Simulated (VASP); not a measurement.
The system is B6P.

```
CELL_PARAMETERS angstrom
2.98968 1.72609 3.94255
-2.98968 1.72609 3.94255
0.00000 -3.45219 3.94255
ATOMIC_POSITIONS crystal
B 0.18405 0.71733 0.18405
B 0.18405 0.18405 0.71733
B 0.71733 0.18405 0.18405
B 0.28267 0.81595 0.81595
B 0.81595 0.28267 0.81595
B 0.81595 0.81595 0.28267
B 0.01282 0.32656 0.01282
B 0.01282 0.01282 0.32656
B 0.32656 0.01282 0.01282
B 0.67344 0.98718 0.98718
B 0.98718 0.67344 0.98718
B 0.98718 0.98718 0.67344
P 0.40525 0.40525 0.40525
P 0.59475 0.59475 0.59475
```

The cell is a database's computed one.

Base run:

| Quantity | Value |
| --- | --- |
| Program | VASP 6.6.1 |
| Functional | r2SCAN |
| Potentials or basis | VASP PAW PBE potentials, release 64 (B, P) |
| Cutoff | 520 eV |
| k mesh | 7 × 7 × 7 |
| Occupations | fermi-dirac, width 0.05 eV |
| Spin | no spin polarisation |

Its results: band gap on the k mesh 2.85 eV, indirect (least direct gap 2.88 eV); pressure -0.1 GPa; largest force 0.010 eV/Å.

Question: The run is repeated on the same cell with these changes: functional from r2SCAN to PBE; further incar settings from ALGO = Normal; EDIFF = 1e-08; NBANDS = 36 to ALGO = Fast; EDIFF = 1e-08; NBANDS = 36. What comes out?

Answer: Band gap on the k mesh 2.62 eV, indirect (least direct gap 2.64 eV); pressure 1.3 GPa; largest force 0.032 eV/Å.

Caveats: an odd mesh through Γ misses points on the zone boundary, where band edges often lie; the PAW data sets were made with another functional, which shifts forces and pressure a little (some runs).

Timing: of two timed runs behind this (inputs of 14 atoms), the shorter took 2 min of wall time and the longer 5.7 min, on one MPI rank of Intel Xeon 6975P-C (Granite Rapids). Launch command: `mpirun -np 1 vasp_std > vasp.out`. The hosts were shared with other jobs.
